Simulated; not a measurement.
## Sb: the effect of functional

The system is Sb.

```xyz
1
Lattice="0.0000 2.3553 2.3553 2.3553 0.0000 2.3553 2.3553 2.3553 0.0000" Properties=species:S:1:pos:R:3 pbc="T T T"
Sb    0.0000    0.0000    0.0000
```

This isn't the form of Sb at room conditions, which is rhombohedral.

The cell isn't the ideal one: volume scaled by 0.98.

Alike in all runs:

* Program: an electronic-structure code
* Task: single point
* Potentials or basis: all-electron LAPW, scalar-relativistic
* Cutoff: 159 eV (chosen from the basis error)
* Basis error allowed: 0.001 eV/atom
* k mesh: 10 × 10 × 10
* Occupations: fermi-dirac, width 0.05 eV
* Spin: no spin polarisation

```csv
functional,pressure (GPa)
LDA,-1.1
PBEsol,?
r2SCAN,2.4
```

Q: What does the run with functional PBEsol give?

A: Pressure 0.0 GPa.

Runs at the PBE level aren't shown here.

Wall time of the runs: PBEsol single point, 3.3 s; LDA single point, 3.5 s; r2SCAN single point, 4.8 s. They ran on one thread of Arm Neoverse V1. Each time covers all that its run computed. The hosts were shared with other jobs. The program was a development build.
